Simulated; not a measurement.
## CaF2, one cell by several methods

```
Ca F
1.0
     0.00000    2.73125    2.75856
     2.73125    0.00000    2.75856
     2.73125    2.73125    0.00000
Ca F
1 2
Direct
  0.00000 0.00000 0.00000
  0.25000 0.25000 0.25000
  0.75000 0.75000 0.75000
```

Atoms are numbered in the order listed.

The cell is COD entry 5000222, as deposited and not checked against the literature; nothing was relaxed. The listed cell was then made from it by scaling, straining or moving an atom.

Methods: DFT, PBE, PAW with the program's default frozen-core files, scalar-relativistic; DFT, PBE, all-electron PAW with datasets made for the crystal, scalar-relativistic; DFT, PBE, all-electron LAPW, scalar-relativistic.

For PAW: a Γ-centred 8×8×8 k mesh, Fermi–Dirac smearing of 0.02 eV, cutoff 420 eV, no spin polarisation. The crystal-made all-electron datasets (AE datasets) take a cutoff of 300 eV at this cell. LAPW targets a basis error of 1 meV/atom. The runs share mesh, smearing and spin set-up. Plane-wave (PAW) pressures include the program's estimate of the Pulay term.

Stress and pressure are positive in compression.

| quantity | PAW | AE datasets | LAPW |
| --- | --- | --- | --- |
| pressure (GPa) | 1.33 | 1.31 | 1.30 |
| stress xx (GPa) | 1.72 | 1.69 | 1.69 |
| stress zz (GPa) | 0.56 | 0.53 | 0.53 |
| band gap (eV) | 7.219 | 7.211 | 7.212 |
| field gradient Vzz at Ca1 (10²¹ V/m²) | -0.15 | -0.15 | – |
| field gradient Vzz at F2 (10²¹ V/m²) | 0.22 | 0.22 | – |

PAW's pressure differs from the LAPW value by +0.03 GPa. Datasets made for the crystal and LAPW share parts of one code, so their agreement isn't an independent check.

Cost: 3 timed runs behind this (inputs of 3 atoms) took 2.9 to 15 s of wall time each, on one thread of Arm Neoverse V1. Launch command: `dft run input.yaml --threads 1 --pin off --max-ram 4096MiB --backend cpu --events-out ev --progress --plain --runs-dir out`. The hosts were shared with other jobs. The program was a development build.
